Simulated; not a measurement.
Crystal: NaCrO2.

```xyz
4
Lattice="1.4954 0.8634 5.2541 -1.4954 0.8634 5.2541 0.0000 -1.7267 5.2541" Properties=species:S:1:pos:R:3 pbc="T T T"
Cr    0.0000    0.0000    0.0000
Na    0.0000    0.0000    7.8812
O     0.0000    0.0000   11.5507
O     0.0000    0.0000    4.2116
```

The cell is a database's computed one.

- Program: an electronic-structure code
- Task: relaxation of cell and atoms
- Functional: RPBE
- Dispersion: D3(BJ)
- Potentials or basis: built-in PAW
- Cutoff: 420 eV (not typed: the program's choice for these potentials)
- k mesh: 10 × 10 × 10
- Occupations: fermi-dirac, width 0.05 eV
- Spin: collinear spin, ferromagnetic start
- Starting moments: [3.0, 0.0, 0.0, 0.0] μB

At the start: volume 10.18 Å³/atom.

Problem. Where does the relaxation end?

Solution. It ends after 7 steps and the volume is 9.39 Å³/atom (-7.7 %); space group R-3m (No. 166, to 0.05 Å); moment 3.00 μB per cell.

Step by step:
| step | energy change (eV) | largest force (eV/Å) | volume (Å³) |
| --- | --- | --- | --- |
| 1 | 0.0000 | 0.0809 | 40.70 |
| 2 | -0.1029 | 0.0155 | 38.89 |
| 3 | -0.1290 | 0.0032 | 37.48 |
| 4 | -0.1287 | 0.0009 | 37.65 |
| 5 | -0.1214 | 0.0017 | 37.65 |
| 6 | -0.1218 | 0.0002 | 37.56 |
| 7 | -0.1214 | 0.0003 | 37.56 |

Final structure:
```xyz
4
Lattice="1.4649 0.8458 5.0533 -1.4649 0.8458 5.0533 0.0000 -1.6915 5.0533" Properties=species:S:1:pos:R:3 pbc="T T T"
Cr    0.0000    0.0000    0.0000
Na    0.0000    0.0000    7.5799
O     0.0000    0.0000   11.1462
O     0.0000    0.0000    4.0136
```

Caveat: the plane-wave basis is chosen anew once the cell has moved, so the energies of steps on either side of that aren't comparable; the pressure holds a Pulay correction of +0.6 GPa for the finite cutoff; a cell with one magnetic atom can't hold antiferromagnetic order, which such compounds often take; the PAW data sets come from PBE, with cores solved anew for the run's functional, which leaves a small shift of forces and pressure.

The RPBE+D3(BJ) cell relaxation behind this (4 atoms in its input) needed 28 s of wall time on 2 threads of Intel Xeon Platinum 8488C (Sapphire Rapids), with a peak memory of 0.55 GiB. The command was `dft run input.yaml --threads 2 --pin off --max-ram 5632MiB --backend cpu --events-out ev --progress --plain --runs-dir out`. The host was shared, so the time is rough. The program was a development build.
